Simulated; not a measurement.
Runs of the program on LuCuS2. It takes space group P3m1 (No. 156, trigonal). Conventional cell: a = 3.830 Å, b = 3.830 Å, c = 6.066 Å, α = 90.00°, β = 90.00°, γ = 120.00°. Lu (site symmetry 3m) has 6 S at 2.61 to 2.74 Å as nearest neighbours. Cu (site symmetry 3m) has 4 S at 2.28 to 2.34 Å as nearest neighbours. S (site symmetry 3m) is surrounded by 3 Cu at 2.34 Å. Around S (site symmetry 3m) lie 1 Cu at 2.28 Å and 3 Lu at 2.61 Å. The cell comes from a database or a generator and needn't be the stable form of this composition.

```csv
share of exact exchange,gap on the mesh (eV),pressure (GPa),largest force (eV/Å)
0.4,3.18,2.8,0.23
0.5,(a),3.0,(d)
0.2,2.26,2.5,0.07
0.3,2.71,2.7,0.15
0.25,2.49,2.6,0.11
0.1,1.83,2.3,0.06
0.15,2.04,2.4,(b)
0.05,(c),2.3,0.10
```

Alike in all rows: task single point; level HSE06 form with a typed share of exact exchange; potentials or basis built-in PAW; no spin polarisation; cell as given; k mesh 4 × 4 × 3; cutoff (eV) 420; smearing fermi-dirac 0.05 eV; the mesh is coarse, so values aren't converged.

Fill in the values left out.

(a) 3.66; (b) 0.04; (c) 1.62; (d) 0.32.

Caveats: all runs use coarse meshes; odd divisions of the mesh miss points on the zone boundary, where band edges often lie, so the gap on the mesh can be too wide; spin-orbit coupling is left out, which moves the levels of the heavy elements; the PAW data sets come from PBE, with cores solved anew for the run's functional, which leaves a small shift of forces and pressure; the thresholds are loose for stress.

A k mesh can miss the band edges, and the runs leave out spin-orbit coupling on Lu.

Run times: 8 timed runs behind this (inputs of 4 atoms) took 28 to 35 s of wall time each (median 29 s), on 2 threads of Arm Neoverse V2 or Intel Xeon Platinum 8223CL (Skylake/Cascade Lake). Launch command: `dft run input.yaml --threads 2 --pin off --max-ram 5632MiB --backend cpu --events-out ev --progress --plain --runs-dir out`. The hosts were shared, so the times are rough. The program was a development build.
